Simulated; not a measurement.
(001) slab cut from the bulk of Ge, 15 Å of vacuum:

```yaml
crystal:
  lattice:
    - [3.99697, 0.00000, 0.00000]
    - [-1.99848, 3.46148, 0.00000]
    - [0.00000, 0.00000, 29.02271]
  atoms:
    - { symbol: Ge, position: [0.66667, 0.33333, 0.25842] }
    - { symbol: Ge, position: [0.33333, 0.66667, 0.28702] }
    - { symbol: Ge, position: [0.33333, 0.66667, 0.37206] }
    - { symbol: Ge, position: [0.66667, 0.33333, 0.40066] }
    - { symbol: Ge, position: [0.66667, 0.33333, 0.48570] }
    - { symbol: Ge, position: [0.33333, 0.66667, 0.51430] }
    - { symbol: Ge, position: [0.33333, 0.66667, 0.59934] }
    - { symbol: Ge, position: [0.66667, 0.33333, 0.62794] }
    - { symbol: Ge, position: [0.66667, 0.33333, 0.71298] }
    - { symbol: Ge, position: [0.33333, 0.66667, 0.74158] }
```

Computed with DFT PBEsol, scalar-relativistic, plane waves, PAW. Plane waves to 420 eV, a k mesh through Γ of 9×9×1 on the computed 10-atom cell and Gaussian smearing (0.10 eV); no spin polarisation. A dipole correction removes the field between periodic images along c.

This base run converges in 10 iterations with a largest force of 0.211 eV/Å and a work function of 4.77 eV on the top face.

One setting at a time is then changed, some of them on purpose to poor values; changes count from the base run, energies are extrapolated to zero smearing, γ keeps the base's bulk energy, atoms stay where they are, and risky runs are capped at 50 to 100 iterations.

Question: What happens with k mesh 9×9×3?

Answer: It converges in 10 iterations; ΔE (meV/atom) 0.0, Δγ (J/m²) 0.000, Δφ top (eV) 0.00, largest force (eV/Å) 0.211, largest change of a force (eV/Å) 0.000.

Question: What happens with cutoff 360 eV?

Answer: It converges in 10 iterations; ΔE (meV/atom) +4.4, Δφ top (eV) 0.00, largest force (eV/Å) 0.212, largest change of a force (eV/Å) 0.003.

Question: What happens with cutoff 700 eV?

Answer: It converges in 10 iterations; ΔE (meV/atom) -1.3, Δφ top (eV) 0.00, largest force (eV/Å) 0.211, largest change of a force (eV/Å) 0.000.

Question: What happens with vacuum of 10 Å?

Answer: It converges in 10 iterations; ΔE (meV/atom) 0.0, Δγ (J/m²) 0.000, Δφ top (eV) 0.00, largest force (eV/Å) 0.211, largest change of a force (eV/Å) 0.000.

Question: What happens with vacuum of 22 Å?

Answer: It converges in 10 iterations; ΔE (meV/atom) 0.0, Δγ (J/m²) 0.000, Δφ top (eV) 0.00, largest force (eV/Å) 0.211, largest change of a force (eV/Å) 0.000.

In some of the runs (vacuum 10, cutoff 300, field 1.5) charge leaks into the vacuum, so their work functions can be off.

The reference crystal is a form of Ge, which isn't its usual structure.

Cost: 10 runs of about 9.9 core-minutes in all, on Intel Xeon Platinum 8175M (Skylake/Cascade Lake) (shared hosts).